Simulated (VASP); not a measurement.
The system is Sb2Ru.

```
CELL_PARAMETERS angstrom
5.95140 0.00000 0.00000
0.00000 6.67430 0.00000
0.00000 0.00000 3.17900
ATOMIC_POSITIONS crystal
Sb 0.18120 0.35900 0.00000
Sb 0.81880 0.64100 0.00000
Sb 0.68120 0.14100 0.50000
Sb 0.31880 0.85900 0.50000
Ru 0.00000 0.00000 0.00000
Ru 0.50000 0.50000 0.50000
```

| Property | Result |
| --- | --- |
| Program | VASP 6.6.1 |
| Task | relaxation of cell and atoms |
| Functional | LDA |
| Potentials or basis | VASP PAW LDA potentials, release 64 (Sb, Ru_pv) |
| Cutoff | 600 eV |
| k mesh | 6 × 6 × 12 |
| Occupations | methfessel-paxton, width 0.1 eV |
| Spin | no spin polarisation |

At the start: pressure -2.6 GPa; volume 21.05 Å³/atom.

Task: Where does the relaxation end?

Result: Over 8 steps the energy falls by 4.4 meV/atom and the volume is 20.66 Å³/atom (-1.8 %); space group Pnnm (No. 58, to 0.05 Å).

The path:
```tsv
step	energy change (eV)	largest force (eV/Å)	pressure (GPa)	volume (Å³)
1	0.0000	0.2245	-2.63	126.27
2	0.0343	0.0880	4.99	120.06
3	-0.0232	0.1478	0.13	123.81
4	-0.0232	0.1464	0.18	123.76
5	-0.0261	0.0499	0.09	123.84
6	-0.0264	0.0126	0.04	123.88
7	-0.0265	0.0087	-0.04	123.97
8	-0.0265	0.0062	-0.03	123.95
```

Final structure:
```cif
data_structure
_symmetry_space_group_name_H-M 'P 1'
_symmetry_Int_Tables_number 1
_cell_length_a 5.9232
_cell_length_b 6.6238
_cell_length_c 3.1592
_cell_angle_alpha 90.000
_cell_angle_beta 90.000
_cell_angle_gamma 90.000
_cell_volume 123.95
loop_
_atom_site_label
_atom_site_type_symbol
_atom_site_fract_x
_atom_site_fract_y
_atom_site_fract_z
_atom_site_occupancy
Sb1 Sb 0.18258 0.35724 0.00000 1
Sb2 Sb 0.81742 0.64276 0.00000 1
Sb3 Sb 0.68258 0.14276 0.50000 1
Sb4 Sb 0.31742 0.85724 0.50000 1
Ru1 Ru 0.00000 0.00000 0.00000 1
Ru2 Ru 0.50000 0.50000 0.50000 1
```

Run time: the LDA cell relaxation behind this (6 atoms in its input) took 8.5 min (wall time) on 2 MPI ranks of Intel Xeon Platinum 8488C (Sapphire Rapids). The command was `mpirun -np 2 vasp_std > vasp.out`. The host was shared, so the time is rough.
